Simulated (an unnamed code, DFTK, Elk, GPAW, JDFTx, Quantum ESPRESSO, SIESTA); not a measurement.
**KCl: programs and potentials compared**

```
K Cl
1.0
     0.00000    3.14647    3.14647
     3.14647    0.00000    3.14647
     3.14647    3.14647    0.00000
K Cl
1 1
Direct
  0.00000 0.00000 0.00000
  0.50000 0.50000 0.50000
```

Alike in all runs: task band structure; functional PBE; k mesh 7 × 7 × 7; occupations fermi-dirac, width 0.05 eV; no spin polarisation; no spin-orbit coupling. Pressure is positive in compression and, in plane waves, holds the error of the finite cutoff. Gaps are the smaller of the mesh's and the band path's.

```tsv
program and potentials	plane-wave cutoff (eV)	notes	band gap (eV)	pressure (GPa)
SIESTA, files PseudoDojo sr-pbe-0.4.1-standard, DZP (energy shift 0.003 Ry; two zetas on semicore shells; d shell added on K)	-	atomic basis	5.22	0.72
Elk, all-electron APW+lo	-	-	?	-
Quantum ESPRESSO, PseudoDojo 0.4.1 SR PBE standard	1007	-	5.19	0.74
JDFTx, PseudoDojo-SR-PBE-0.5-standard	1007	-	5.19	-
GPAW, PAW data sets generated for this functional	600	-	5.19	0.69
unnamed code, all-electron LAPW, scalar-relativistic	-	-	5.19	0.76
GPAW, GPAW PAW data sets (gpaw-data 1.2.1)	600	-	5.19	0.69
DFTK, SG15 1.2 (PBE)	952	-	5.19	0.74
```

Task: Estimate from the other rows what the run with Elk, all-electron APW+lo gave.

Result: Band gap 5.21 eV. The other rows, which needn't bracket it: band gap 5.19 to 5.22; pressure 0.69 to 0.76.

Run times: PBE band structure in Elk, 10 s on 2 threads. The hosts were shared, and the unnamed code was a development build. Quantum ESPRESSO was version 7.5.
